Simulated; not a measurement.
Calculated ⁴³Ca NMR of the central transition for CaZrS3

Cell: a computed structure from the Materials Project (it need not be an observed phase), taken as it stands.

Space group Pnma (No. 62); a = 7.0823, b = 9.6621, c = 6.5877 Å.

```csv
site,Wyckoff,site symmetry,x,y,z
Ca,4c,.m.,0.0928,0.2500,0.0334
Zr,4b,-1,0.0000,0.0000,0.5000
S9,8d,1,0.1906,0.5641,0.8166
S17,4c,.m.,0.9655,0.2500,0.6254
```

One atom of each set is listed.

The numbers come from a DFT calculation (r2SCAN, plane waves and PAW, scalar-relativistic, 500 eV cutoff, Γ-centred 4×3×4 k-points, Fermi–Dirac smearing 0.02 eV).

⁴³Ca has I = 7/2 and Q = -40.80 mb (Pyykkö 2018); at 35.2 T its Larmor frequency is ν₀ = 101.0 MHz. Only the quadrupole interaction is simulated: positions count from each site's isotropic chemical shift, and J coupling is left out, as are shift anisotropy and dipolar coupling, which fast spinning averages.

**Question.** What does the ⁴³Ca spectrum (fast magic-angle spinning) show for each site?

**Answer.** 

```csv
site,first shell,C_Q (MHz),η,P_Q (MHz),δ_QIS (ppm),breadth (kHz)
Ca,8 S at 2.83–3.42 Å,1.83,0.67,1.96,-0.965,0.225
```

δ_QIS = −(ν_Q²/30ν₀²)[I(I+1) − 3/4](1 + η²/3) × 10⁶ ppm with ν_Q = 3|C_Q|/[2I(2I−1)]; it falls as 1/B₀² in ppm, and the breadth as 1/B₀ in kHz.

Time and hardware: the run behind this (20 atoms in its input) took 1.8 min on one thread of Intel Xeon Platinum 8375C (Ice Lake). Command: `dft run input.yaml --threads 1 --pin off --max-ram 2560MiB --backend cpu --events-out ev --progress --plain --runs-dir out`. The host was shared with other jobs. The program was a development build.
